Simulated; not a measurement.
# Nb3B2: the cost of one run

Program: an electronic-structure code. Level of theory: DFT PBE, scalar-relativistic, plane waves, PAW. These are calculated values, not measurements.

### Step 1. Starting point

Symmetry: P4/mbm, No. 127, tetragonal system. Conventional cell: a = 6.233 Å, b = 6.233 Å, c = 3.311 Å, α = 90.00°, β = 90.00°, γ = 90.00°. Nb (site symmetry 4/m) has 4 B at 2.55 Å and 8 Nb at 2.83 Å as nearest neighbours. Nb (site symmetry m2m) is surrounded by 6 B at 2.46 to 2.53 Å and 4 Nb at 2.83 Å. B (site symmetry m2m) is surrounded by 1 B at 1.85 Å and 8 Nb at 2.46 to 2.55 Å.

Coordinates:

```xyz
10
Lattice="6.2328 0.0000 0.0000 0.0000 6.2328 0.0000 0.0000 0.0000 3.3115" Properties=species:S:1:pos:R:3 pbc="T T T"
Nb    0.0000    0.0000    0.0000
Nb    3.1164    3.1164    0.0000
Nb    5.1217    2.0053    1.6557
Nb    4.2275    5.1217    1.6557
Nb    2.0053    1.1111    1.6557
Nb    1.1111    4.2275    1.6557
B     3.7717    0.6553    0.0000
B     5.5775    3.7717    0.0000
B     0.6553    2.4611    0.0000
B     2.4611    5.5775    0.0000
```

The structure comes from the Materials Project (structure only).

### Step 2. The base run

Contents of input.yaml:

```yaml
crystal:
  lattice:
    - [6.23278742, 0.0, 0.0]
    - [0.0, 6.23278742, 0.0]
    - [0.0, 0.0, 3.31146728]
  atoms:
    - { symbol: Nb, position: [0.0, 0.0, 0.0] }
    - { symbol: Nb, position: [0.5, 0.5, 0.0] }
    - { symbol: Nb, position: [0.82173271, 0.32173271, 0.5] }
    - { symbol: Nb, position: [0.67826729, 0.82173271, 0.5] }
    - { symbol: Nb, position: [0.32173271, 0.17826729, 0.5] }
    - { symbol: Nb, position: [0.17826729, 0.67826729, 0.5] }
    - { symbol: B, position: [0.60513122, 0.10513122, 0.0] }
    - { symbol: B, position: [0.89486878, 0.60513122, 0.0] }
    - { symbol: B, position: [0.10513122, 0.39486878, 0.0] }
    - { symbol: B, position: [0.39486878, 0.89486878, 0.0] }
basis:
  ecutwfc: 420
  fft_grid_basis: typed
kpoints:
  mp_grid: { grid: [6, 6, 10] }
hamiltonian:
  xc: pbe
  pseudopotentials: { kind: paw }
scf:
  occupations: { method: gaussian, width: 0.05 }
output:
  forces: true
  stress: true
  eigenvalues: true
  bader: true
  write_density: true
  volumetric_format: npy
  elf: true
```

Command:

```bash
> dft run input.yaml --threads 2 --pin off --max-ram 4096MiB --backend cpu --events-out ev --progress --plain --runs-dir out
```

Q: Estimate wall time and peak memory on 2 threads of Intel Xeon at 2.50GHz (Skylake/Cascade Lake), shared host.

About 2 min, with a peak of 0.62 GiB.
